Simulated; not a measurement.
# SrHfN₂: axial (c/a) deformation path

Method: DFT PBEsol, scalar-relativistic, plane waves, PAW. Settings: plane waves to 420 eV, k-mesh 15×15×15 (Γ-centred), Gaussian smearing 0.03 eV. Spin–orbit coupling is left out, which matters for the heavy elements here. No spin polarisation. Energies are free energies at this smearing, counted from the undisturbed cell; pressure is positive in compression.

Reference structure (as given, not relaxed at this level; it stands at -5.1 GPa, and it needn't be the usual structure):

```xyz
4
Lattice="1.6784 0.9690 5.9220 -1.6784 0.9690 5.9220 0.0000 -1.9380 5.9220" Properties=species:S:1:pos:R:3 pbc="T T T"
Sr    0.0000    0.0000    0.0000
Hf    0.0000    0.0000    8.8830
N     0.0000    0.0000    4.1330
N     0.0000    0.0000   13.6331
```

At fixed volume and fractional coordinates, lengths along (0.000, 0.000, 1.000) are scaled against those across it; ρ is that ratio over its starting value.

```
    ρ  ΔE (meV/atom) pressure (GPa) gap on the mesh (eV)
0.800          305.3            -5.1                  0.04
0.850          176.5            -4.7                  0.13
0.920           51.3            -4.7                  0.29
0.960           12.9            -4.9                  0.34
1.000            0.0            -5.1                  0.25
1.050           20.0            -5.3                  0.09
1.100              ?            -5.4                  0.00
1.200          301.8               ?                  0.00
1.300          630.4            -4.7                  0.00
```

Where the gap reads zero the k-mesh, chosen for the insulator, is on the coarse side.

**Question.** Give the withheld values.

**Answer.** ΔE (meV/atom) at ρ = 1.100: 79.1; pressure (GPa) at ρ = 1.200: -5.4.

Run times: 9 of the runs behind this (PBEsol single point; inputs of 4 atoms) took 7.8 to 11 s of wall time each (median 8.3 s), on one thread (processor not recorded). The program was a development build.
